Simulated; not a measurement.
Predict the output of the script below (Python API).

The script reads `input.yaml`:
```yaml
crystal:
  lattice:
    - [0.0, 5.556083, 5.556083]
    - [5.556083, 0.0, 5.556083]
    - [5.556083, 5.556083, 0.0]
  atoms:
    - { symbol: Cs, position: [0.75, 0.75, 0.75] }
    - { symbol: Cs, position: [0.25, 0.25, 0.25] }
    - { symbol: Na, position: [0.5, 0.5, 0.5] }
    - { symbol: Ce, position: [0.0, 0.0, 0.0], spin: 1.0 }
    - { symbol: Cl, position: [0.752377, 0.247623, 0.247623] }
    - { symbol: Cl, position: [0.247623, 0.247623, 0.752377] }
    - { symbol: Cl, position: [0.247623, 0.752377, 0.752377] }
    - { symbol: Cl, position: [0.247623, 0.752377, 0.247623] }
    - { symbol: Cl, position: [0.752377, 0.247623, 0.752377] }
    - { symbol: Cl, position: [0.752377, 0.752377, 0.247623] }
magnetization:
  spin_polarized: true
kpoints:
  mp_grid: { grid: [4, 4, 4] }
hamiltonian:
  xc: pbesol
scf:
  occupations: { method: gaussian, width: 0.05 }
output:
  stress: true
  eigenvalues: true
relax:
  f_tol: 0.01
```

Script `run_convert.py`:
```python
"""Turn an input file for Cs2NaCeCl6 into a chain of calls."""

import dft as az

setup = az.Calculation.from_yaml("input.yaml")
print(setup.to_python())
```

Output of `python run_convert.py`:
```text
(
    az.Lattice.of(((0.0, 5.556083, 5.556083), (5.556083, 0.0, 5.556083), (5.556083, 5.556083, 0.0)))
    .atom("Cs", (0.75, 0.75, 0.75))
    .atom("Cs", (0.25, 0.25, 0.25))
    .atom("Na", (0.5, 0.5, 0.5))
    .atom("Ce", (0.0, 0.0, 0.0), moment=1.0)
    .atom("Cl", (0.752377, 0.247623, 0.247623))
    .atom("Cl", (0.247623, 0.247623, 0.752377))
    .atom("Cl", (0.247623, 0.752377, 0.752377))
    .atom("Cl", (0.247623, 0.752377, 0.247623))
    .atom("Cl", (0.752377, 0.247623, 0.752377))
    .atom("Cl", (0.752377, 0.752377, 0.247623))
    .calculation()
    .kpoints(4, 4, 4)
    .functional("pbesol")
    .spin("collinear")
    .occupations(method="gaussian", width=0.05)
    .relax(force_tolerance=0.01)
    .stress()
    .band_table(publish=True)
)
```

The input is only written out: it wasn't run, and its settings aren't tested. The structure comes from a database and needn't be a stable phase.

Timing: the run behind this (10 atoms in its input) took 0.4 s (wall time) on one thread of AMD EPYC 7R43 (Zen 3). The host was shared, so the time is rough. The program was a development build.
